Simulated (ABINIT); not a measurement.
TiRh:

```
Rh Ti
1.0
     2.98800    0.00000    0.00000
     0.00000    2.98800    0.00000
     0.00000    0.00000    3.35000
Rh Ti
1 1
Direct
  0.00000 0.00000 0.00000
  0.50000 0.50000 0.50000
```

Base run:

- Program: ABINIT 10.8.3 (patched build)
- Functional: SCAN
- Potentials or basis: JTH PAW PBE v2.0
- Cutoff: 517 eV
- k mesh: 9 × 9 × 8
- Occupations: fermi-dirac, width 0.05 eV
- Spin: no spin polarisation

Its results: band gap on the k mesh none (metal or under the smearing width); pressure -4.2 GPa.

Q: After a change of settings the same cell gave: band gap on the k mesh none (metal or under the smearing width); pressure -7.0 GPa. Which change was it?
A. functional from SCAN to r2SCAN
B. functional from SCAN to AM05
C. functional from SCAN to PW91
D. functional from SCAN to BLYP

A: B.

Caveats: the PAW data sets were made with another functional, which shifts forces and pressure a little.

Timing: 11 timed runs behind this (inputs of 2 atoms) took 43 s to 2.9 min of wall time each (median 49 s), on one thread of Arm Neoverse V2. Among them: PBE single point, 43 s; SCAN single point, 2.9 min. This isn't a like-for-like benchmark. The hosts were shared with other jobs, which can slow a run.
